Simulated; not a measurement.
Crystal: ThSi2.

```
CELL_PARAMETERS angstrom
3.98500 0.00000 0.00000
-1.99250 3.45111 0.00000
0.00000 0.00000 4.22000
ATOMIC_POSITIONS crystal
Th 0.00000 0.00000 0.00000
Si 0.66667 0.33333 0.50000
Si 0.33333 0.66667 0.50000
```

Program: an electronic-structure code. Alike in all runs: potentials or basis built-in PAW; cell as given; k mesh 8 × 8 × 6; cutoff (eV) 420.

**Question.** Order these runs on this cell by their pressure, lowest first.
A. level BLYP; spin non-collinear, ferromagnetic start, SOC; smearing fixed
B. level LDA; spin off; smearing gaussian 0.02 eV
C. level PBEsol; spin off; smearing fermi-dirac 0.05 eV; points for each segment of the path 14

**Answer.** B (1.3 GPa), C (3.5 GPa), A (13.6 GPa).

Caveats: the PAW data sets come from PBE, with cores solved anew for the run's functional, which leaves a small shift of forces and pressure; the potentials were made for another functional, which shifts forces and pressure (some runs).

Not every run made on this cell is shown here.

Run times: 3 timed runs behind this (inputs of 3 atoms) took 1.1 to 66 s of wall time each, on 2 threads of various Arm Neoverse and Intel Xeon processors. The hosts were shared with other jobs. The program was a development build.
